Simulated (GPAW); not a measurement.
TiB2:

```
Ti B
1.0
     3.02920    0.00000    0.00000
    -1.51460    2.62336    0.00000
     0.00000    0.00000    3.22840
Ti B
1 2
Direct
  0.00000 0.00000 0.00000
  0.66667 0.33333 0.50000
  0.33333 0.66667 0.50000
```

* Program: GPAW 26.7.0
* Task: relaxation of cell and atoms
* Functional: PBEsol
* Dispersion: D3(BJ)+ATM
* Potentials or basis: PAW data sets generated in the run's folder for this functional
* Cutoff: 800 eV
* Basis: pw
* k mesh: 7 × 7 × 6
* Occupations: fermi-dirac, width 0.05 eV
* Spin: no spin polarisation

At the start: pressure -10.1 GPa; volume 8.55 Å³/atom.

**Question.** How do energy, volume and symmetry change on relaxing?

**Answer.** Over 6 steps the energy falls by 10.9 meV/atom and the volume is 8.22 Å³/atom (-3.9 %); space group P6/mmm (No. 191, to 0.05 Å).

Step by step:
| step | energy change (eV) | largest force (eV/Å) | pressure (GPa) | volume (Å³) |
| --- | --- | --- | --- | --- |
| 1 | 0.0000 | 0.0000 | -10.11 | 25.66 |
| 2 | -0.0110 | 0.0000 | -8.25 | 25.46 |
| 3 | -0.0310 | 0.0000 | 0.63 | 24.60 |
| 4 | -0.0315 | 0.0000 | 0.28 | 24.63 |
| 5 | -0.0326 | 0.0000 | -0.41 | 24.68 |
| 6 | -0.0327 | 0.0000 | -0.23 | 24.66 |

Final structure:
```
Ti B
1.0
     3.00216    0.00000    0.00000
    -1.50108    2.59995    0.00000
     0.00000    0.00000    3.15882
Ti B
1 2
Direct
  0.00000 0.00000 0.00000
  0.66667 0.33333 0.50000
  0.33333 0.66667 0.50000
```

Caveat: the real-space grid changes only in steps as the cell moves; pairwise dispersion overbinds metals, which lowers pressure and volume.

Cost: the GPAW run behind this (3 atoms in its input) took 72 s on one thread of Arm Neoverse V2. The host was shared with other jobs, which can slow a run.
